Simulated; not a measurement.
**ZrIr under pressure: fit and missing row**

ZrIr, Pm-3m, a = 3.305 Å. The structure is a COD entry; whether it is the stable form wasn't checked. The program: PBE, PAW, 420 eV, Γ-centred 12×12×12 mesh on 2 atoms, Gaussian smearing 0.10 eV; no spin polarisation. Cell and atoms are relaxed at each pressure, and no other structure is tried, so the rows at high pressure may lie past a change of phase.

```
V (Å³/atom) P (GPa)
          ?    39.98
     16.538    20.00
     17.206    10.00
     17.593     5.07
     17.858     2.00
     18.042     0.01
     18.244    -2.06
```

Problem. Take V0 = 18.042 Å³/atom, count pressures from its P0 = 0.01 GPa, fit the third-order Birch–Murnaghan form to the other rows, and predict the missing volume.

Solution. With the Eulerian strain f = ½[(V0/V)^(2/3) − 1] and y = (P − P0)/[3f(1 + 2f)^(5/2)], the form is the line y = B0 + 1.5 B0 (B0′ − 4) f. Rows (f, y): 0.02987, 193.0; 0.01607, 191.5; 0.00847, 190.9; 0.00343, 190.1; -0.00370, 190.0. Means f = 0.01083, y = 191.10; Σ(Δf)² = 0.0006614, ΣΔfΔy = 0.06213; the slope is their ratio. y = 190.1 + 93.93 f GPa, so B0 = 190.1 GPa and B0′ = 4 + 2 × (93.93)/(3 × 190.1) = 4.33. P = 39.98 GPa is met at f = 0.05307 (y = 195.08), so V = V0 (1 + 2f)^(−3/2) = 15.508 Å³/atom. The run gave 15.510 Å³/atom, so the fit is 0.002 Å³/atom too low, a small miss on the scale of the series. The form still works here, 91 % of the fitted range beyond its end.

The mesh isn't the same in all rows (12×12×12, 14×14×14). Spin–orbit coupling is left out, which can shift energies with elements as heavy as these.

Run times: 7 of the runs behind this (inputs of 2 atoms) took 5.8 to 15 s of wall time each (median 12 s), on one thread of Arm Neoverse V2 (where recorded). Of these: PBE cell relaxation, 13 s. Launch command of the longest: `dft run input.yaml --threads 1 --pin off --max-ram 1331MiB --backend cpu --events-out ev --progress --plain --runs-dir out`. Some hosts were shared with other jobs. The program was a development build.
